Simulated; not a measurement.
Crystal: YbSe.

```
Yb Se
1.0
     0.00000    2.93350    2.93350
     2.93350    0.00000    2.93350
     2.93350    2.93350    0.00000
Yb Se
1 1
Direct
  0.00000 0.00000 0.00000
  0.50000 0.50000 0.50000
```

Base run:

* Program: an electronic-structure code
* Functional: PBEsol
* Potentials or basis: built-in PAW
* Cutoff: 420 eV (not typed: the program's choice for these potentials)
* k mesh: 7 × 7 × 7
* Occupations: fermi-dirac, width 0.05 eV
* Spin: collinear spin, ferromagnetic start
* Starting moments: [1.2, 0.0] μB
* Fixed moment: 1.2 μB

Its results: pressure -5.2 GPa; site moments Yb +0.72; Se +0.08 μB.

Problem. After a change of settings the same cell gave: pressure -4.6 GPa; site moments Yb +0.50; Se +0.03 μB. Which change was it?
A. fixed moment from 1.2 μB to 2 μB; moments at the start from [1.2, 0.0] to [2.0, 0.0]
B. fixed moment from 1.2 μB to 0.2 μB; moments at the start from [1.2, 0.0] to [0.2, 0.0]
C. fixed moment from 1.2 μB to 0.8 μB; moments at the start from [1.2, 0.0] to [0.8, 0.0]
D. fixed moment from 1.2 μB to 1.5 μB; moments at the start from [1.2, 0.0] to [1.5, 0.0]

Solution. C.

Caveats: the total moment is fixed, so each spin has its own Fermi level; the PAW data sets come from PBE, with cores solved anew for the run's functional, which leaves a small shift of forces and pressure; the thresholds are loose for stress.

Timing: 7 timed runs behind this (PBEsol single point; inputs of 2 atoms) needed 2.1 to 2.9 s of wall time each (median 2.3 s), on 2 threads of Arm Neoverse V2. Launch command: `dft run input.yaml --threads 2 --pin off --max-ram 5632MiB --backend cpu --events-out ev --progress --plain --runs-dir out`. The hosts were shared, so the times are rough. The program was a development build.
